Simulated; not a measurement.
## TlF: frozen-core PAW against all-electron methods

```xyz
2
Lattice="0.0137 2.7475 3.0400 2.5900 0.0129 3.0400 2.6037 2.7605 0.0000" Properties=species:S:1:pos:R:3 pbc="T T T"
Tl    0.0000    0.0000    0.0000
F     2.6037    2.7605    3.0400
```

Atoms are numbered in the order listed.

Conventional cell: a = 5.180 Å, b = 6.080 Å, c = 3.757 Å, α = 90.00°, β = 133.01°, γ = 90.00°. Tl (atom 1) is surrounded by 4 F at 2.59 to 2.75 Å. F (atom 2) has 4 Tl at 2.59 to 2.75 Å as nearest neighbours.

The cell comes from COD entry 1010462, which wasn't checked; take it as a given geometry. It is an old determination, and later ones may differ. The listed cell was then made from it by scaling, straining or moving an atom.

No spin–orbit coupling, which matters for the heavy atoms here.

Levels of theory: DFT, PBE, PAW with the program's default frozen-core files, scalar-relativistic; DFT, PBE, all-electron PAW with datasets made for the crystal, scalar-relativistic; DFT, PBE, all-electron LAPW, scalar-relativistic.

For PAW: a Γ-centred 9×9×9 k mesh, Fermi–Dirac smearing of 0.01 eV, cutoff 420 eV, no spin polarisation. The crystal-made all-electron datasets (AE datasets) take a cutoff of 260 eV at this cell. LAPW targets a basis error of 1 meV/atom. The runs share mesh, smearing and spin set-up. Plane-wave (PAW) pressures include the program's estimate of the Pulay term.

Stress and pressure are positive in compression.

The change that made this cell: xy engineering shear strain of +1 %.

Spin–orbit coupling is left out, which moves gradients at and beside heavy atoms by some per cent and at worst by a factor of two.

```tsv
quantity	PAW	AE datasets	LAPW
pressure (GPa)	3.81	3.80	3.80
stress xx (GPa)	7.79	7.77	7.77
stress yy (GPa)	3.52	3.51	3.51
stress zz (GPa)	0.11	0.12	0.12
band gap (eV)	2.253	2.252	2.251
field gradient Vzz at F2 (10²¹ V/m²)	-0.17	-0.17	–
```

PAW's pressure differs from the LAPW value by about 0.01 GPa or less.

Time and hardware: 3 timed runs behind this (inputs of 2 atoms) took 3.1 to 17 s of wall time each, on one thread (processor not recorded). The program was a development build.
